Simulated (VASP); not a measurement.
**InAs: single point with PBE**

The system is InAs.

```xyz
4
Lattice="4.3114 0.0000 0.0000 -2.1557 3.7338 0.0000 0.0000 0.0000 7.0888" Properties=species:S:1:pos:R:3 pbc="T T T"
In    0.0000    2.4892    0.0042
In    2.1557    1.2446    3.5486
As    0.0000    2.4892    2.6577
As    2.1557    1.2446    6.2021
```

Measurements of this composition are mostly on another form, of space group No. 216.

```json
{
 "Program": "VASP 6.6.1",
 "Task": "single point",
 "Functional": "PBE",
 "Potentials or basis": "VASP PAW PBE potentials, release 64 (In_d, As)",
 "Cutoff": "520 eV",
 "k mesh": "7 × 7 × 4",
 "Occupations": "gaussian, width 0.019 eV",
 "Spin": "no spin polarisation"
}
```

The pressure is 2.0 GPa. The largest force is 0.010 eV/Å and the band gap on the k mesh is none (metal or under the smearing width).

Forces in eV/Å, atoms in the order of the input:
```
In   0.000  0.000  0.010
In   0.000  0.000  0.010
As   0.000  0.000 -0.010
As   0.000  0.000 -0.010
```

Levels at points of the mesh, in eV from the Fermi level:
| k point | band 15 | band 16 | band 17 | band 18 | band 19 | band 20 | band 21 | band 22 |
| --- | --- | --- | --- | --- | --- | --- | --- | --- |
| (0.00, 0.00, 0.00) | -1.01 | -0.35 | -0.09 | 0.00 | 0.00 | 0.67 | 3.74 | 3.74 |
| (0.00, 0.00, 0.50) | -0.56 | -0.56 | -0.56 | -0.56 | 1.21 | 1.21 | 4.37 | 4.37 |

Run time: 44 s on 1 thread of Intel(R) Xeon(R) Platinum 8488C (Sapphire Rapids), with other jobs on the host, peak memory 0.24 GiB.

Caveat: this crystal is a semiconductor, whose small gap the functional closes, so the metal is an error of the method.
